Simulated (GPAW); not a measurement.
Runs of GPAW 26.7.0 on AgI. The structure is cubic, space group F-43m (No. 216). Conventional cell: a = 6.473 Å, b = 6.473 Å, c = 6.473 Å, α = 90.00°, β = 90.00°, γ = 90.00°. I (site symmetry -43m) has 4 Ag at 2.80 Å as nearest neighbours. Ag (site symmetry -43m) has 4 I at 2.80 Å as nearest neighbours. Measurements of this composition are mostly on another form, of space group No. 229.

```tsv
level	U	gap on the mesh (eV)	pressure (GPa)
PBEsol	-	(a)	0.0
PBEsol+U	Ag d U = 4 eV	1.71	0.9
PBEsol+U	Ag d U = 2 eV	1.47	0.4
PBEsol+U	Ag d U = 3 eV	1.59	0.7
PBEsol+U	Ag d U = 1 eV	(b)	(c)
```

Alike in all rows: task band structure; potentials or basis PAW data sets generated in the run's folder for this functional, pw; no spin polarisation; cell as given; k mesh 7 × 7 × 7; cutoff (eV) 600; smearing fermi-dirac 0.05 eV.

Task: Fill in the values left out.

Result: (a) 1.20; (b) 1.34; (c) 0.2.

Caveats: spin-orbit coupling is left out, which moves the levels of the heavy elements.

A k mesh can miss the band edges, and the runs leave out spin-orbit coupling on Ag, I.

Wall-clock times with 2 atoms in the input: PBEsol band structure, 81 s; PBEsol+U band structure (4 runs), 77 s to 1.9 min each. They ran on one thread of Intel Xeon Platinum 8375C (Ice Lake). Each time covers all that its run computed. The hosts were shared with other jobs.
